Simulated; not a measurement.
Crystal: CrB2.

```
Cr B
1.0
    -1.48500    2.57210    3.07000
     2.97000    0.00000    3.07000
     1.48500    2.57210    0.00000
Cr B
2 4
Direct
  0.00000 0.00000 0.00000
  0.50000 0.50000 0.50000
  0.08333 0.41667 0.25000
  0.58333 0.91667 0.75000
  0.41667 0.08333 0.25000
  0.91667 0.58333 0.75000
```

The cell isn't the ideal one: another cell of the same crystal, with 6 atoms.

Alike in all runs: program unnamed; functional PBE; potentials or basis built-in PAW; cutoff 420 eV (not typed: the program's choice for these potentials); k mesh 8 × 8 × 8; occupations fermi-dirac, width 0.05 eV.

The same cell was started in several ways:

| start | free energy over the lowest (meV/atom) | net moment (μB) | site or absolute moments (μB) | gap |
| --- | --- | --- | --- | --- |
| non-collinear spin, antiferromagnetic start of up to 3 μB | 2.3 | 0.00 | absolute 3.14 | none (metal or under the smearing width) |
| no spin polarisation | 25.9 | - | - | none (metal or under the smearing width) |
| collinear spin, random start of up to 2.27 μB | 0.0 | -2.43 | Cr -1.14; B +0.01 | none (metal or under the smearing width) |
| collinear spin, antiferromagnetic start of up to 3 μB | 2.3 | 0.00 | Cr +1.35, -1.35; B -0.00, +0.00 | none (metal or under the smearing width) |
| collinear spin, ferrimagnetic start of up to 3 μB | 2.3 | 0.00 | Cr +1.35, -1.35; B -0.00 | none (metal or under the smearing width) |
| non-collinear spin, random start of up to 2.27 μB | 2.3 | 0.00 | absolute 3.14 | none (metal or under the smearing width) |

The spin-polarised runs without a constraint all converged, yet they end up to 2 meV/atom apart: a converged run can sit in a state that isn't the lowest. Allowing spin polarisation gains 26 meV/atom. A still lower state may exist.

Run times: 6 timed runs behind this (PBE single point; inputs of 6 atoms) took 4.7 s to 3.1 min of wall time each (median 26 s), on 2 threads of Intel Xeon at 2.7 GHz. Launch command: `dft run input.yaml --threads 2 --pin off --max-ram 5632MiB --backend cpu --events-out ev --progress --plain --runs-dir out`. The hosts were shared, and the program was a development build.
